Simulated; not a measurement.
## AgI, one cell by several methods

```
CELL_PARAMETERS angstrom
0.00000 3.28210 3.28210
3.28210 0.00000 3.28210
3.28210 3.28210 0.00000
ATOMIC_POSITIONS crystal
Ag 0.00000 0.00000 0.00000
I 0.25000 0.25000 0.25000
```

Atom numbers follow the list: Ag1, I2.

Structure from Materials Project entry mp-22925 (possibly hypothetical), not relaxed further.

No spin–orbit coupling, which matters for the heavy atoms here.

All numbers are computed: DFT, r2SCAN, PAW with the program's default frozen-core files, scalar-relativistic; DFT, r2SCAN, all-electron LAPW, scalar-relativistic.

For PAW: a Γ-centred 6×6×6 k mesh, Fermi–Dirac smearing of 0.02 eV, cutoff 500 eV, no spin polarisation; the PAW files were made with PBE, and the program remakes their frozen cores for this functional. LAPW targets a basis error of 0.5 meV/atom. The runs share mesh, smearing and spin set-up. Plane-wave (PAW) pressures include the program's estimate of the Pulay term.

Stress and pressure are positive in compression.

Levels count from the top of the valence band.

PAW results:

```json
{"quantity": "pressure (GPa)", "PAW": "0.17"}
{"quantity": "band gap (eV)", "PAW": "1.822"}
{"quantity": "highest filled level at X (eV)", "PAW": "-1.713"}
{"quantity": "lowest empty level at X (eV)", "PAW": "3.996"}
{"quantity": "highest filled level at W (eV)", "PAW": "-1.574"}
{"quantity": "lowest empty level at W (eV)", "PAW": "5.187"}
{"quantity": "highest filled level at K (eV)", "PAW": "-1.360"}
{"quantity": "lowest empty level at K (eV)", "PAW": "4.361"}
```

(1) What does full-potential LAPW give for the same quantities?

Answers

(1) 
```csv
quantity,LAPW
pressure (GPa),0.17
band gap (eV),1.826
highest filled level at X (eV),-1.713
lowest empty level at X (eV),3.996
highest filled level at W (eV),-1.573
lowest empty level at W (eV),5.191
highest filled level at K (eV),-1.360
lowest empty level at K (eV),4.363
```

Timing: of two timed runs behind this (inputs of 2 atoms), the shorter needed 31 s of wall time and the longer 34 s, on one thread (processor not recorded). The program was a development build.
